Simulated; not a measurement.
# Zr₃Al₄C₆ — coordination and Al-27 quadrupole coupling

Cell: a computed structure from the Materials Project (it need not be an observed phase), taken as it stands.

Space group R-3m:H (No. 166); a = 3.3570, c = 49.3052 Å, γ = 120.00°.

| site | Wyckoff | site symmetry | x | y | z |
| --- | --- | --- | --- | --- | --- |
| Zr1 | 3b | -3m | 0.0000 | 0.0000 | 0.5000 |
| Zr2 | 6c | 3m | 0.0000 | 0.0000 | 0.8883 |
| Al4 | 6c | 3m | 0.0000 | 0.0000 | 0.3524 |
| Al5 | 6c | 3m | 0.0000 | 0.0000 | 0.2685 |
| C8 | 6c | 3m | 0.0000 | 0.0000 | 0.3081 |
| C9 | 6c | 3m | 0.0000 | 0.0000 | 0.4163 |
| C11 | 6c | 3m | 0.0000 | 0.0000 | 0.8055 |

One atom of each set is listed; the run and its k-mesh use a cell of 13 atoms with edges of 16.55, 16.55, 16.55 Å.

The numbers come from a DFT calculation (r2SCAN, plane waves and PAW, scalar-relativistic, 500 eV cutoff, Γ-centred 11×11×11 k-points, Fermi–Dirac smearing 0.05 eV).

Q(Al-27) = 146.6 mb.

Task: Order the Al environments from the weakest to the strongest quadrupole coupling.
A. Al5: 4 C at 1.95–2.13 Å
B. Al4: 4 C at 1.96–2.18 Å; also 1 C at 3.15 Å

Result: A (10.9 MHz, η = 0.00), B (17.1 MHz, η = 0.00).

An axis of threefold or higher order runs through Al5 and Al4, so V_zz lies along it and η is zero.

The largest force is 0.3 eV/Å, so the atoms aren't at the calculated equilibrium and relaxing them would move these values. With no gap above 0.1 eV, as in a metal, the gradients converge slowly in k; expect changes of a tenth or more on a denser mesh. With these PAW files V_zz is typically within 2 to 3 % of all-electron values, but misses above 10 % occur on Al.

Cost: the run behind this (13 atoms in its input) took 1.8 min on one thread of Intel Xeon 6975P-C (Granite Rapids). Command: `dft run input.yaml --threads 1 --pin off --max-ram 2560MiB --backend cpu --events-out ev --progress --plain --runs-dir out`. The host was shared with other jobs. The program was a development build.
